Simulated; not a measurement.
SrBi3:

```
CELL_PARAMETERS angstrom
5.05222 0.00000 0.00000
0.00000 5.05222 0.00000
0.00000 0.00000 5.05222
ATOMIC_POSITIONS crystal
Bi 0.00000 0.50000 0.50000
Bi 0.50000 0.00000 0.50000
Bi 0.50000 0.50000 0.00000
Sr 0.00000 0.00000 0.00000
```

The cell is a database's computed one.

```yaml
Program: an electronic-structure code
Task: single point
Functional: PBE
Potentials_or_basis: built-in PAW
Cutoff: "420 eV (not typed: the program's choice for these potentials)"
k_mesh: 5 × 5 × 5
Occupations: fermi-dirac, width 0.05 eV
Spin: no spin polarisation
```

On this cell: pressure 0.6 GPa; largest force zero by symmetry; band gap on the k mesh none (metal or under the smearing width).

The same run follows on a disturbed copy (atoms moved at random, drawn with an rms of 0.05 Å):

```
Bi Sr
1.0
     5.05222    0.00000    0.00000
     0.00000    5.05222    0.00000
     0.00000    0.00000    5.05222
Bi Sr
3 1
Direct
  0.99664 0.49073 0.49719
  0.50087 0.01000 0.49289
  0.50344 0.50663 0.99290
  0.01104 0.00664 0.99923
```

Task: What changes?

Result: The energy (extrapolated to zero smearing) moves by +4.0 meV/atom; pressure 0.7 GPa; largest force 0.248 eV/Å; band gap on the k mesh none (metal or under the smearing width).

Forces in eV/Å, atoms in the order of the input:
```
Bi   0.045  0.244 -0.005
Bi   0.070 -0.108  0.059
Bi   0.033  0.007  0.017
Sr  -0.148 -0.143 -0.071
```

Caveats: spin-orbit coupling is left out, which moves the levels of the heavy elements.

Of two timed runs behind this (PBE single point; inputs of 4 atoms), the shorter needed 0.72 s of wall time and the longer 5.1 s, on 2 threads of Intel Xeon Platinum 8581C (Emerald Rapids). Launch command: `dft run input.yaml --threads 2 --pin off --max-ram 5120MiB --backend cpu --events-out ev --progress --plain --runs-dir out`. The hosts were shared with other jobs. The program was a development build.
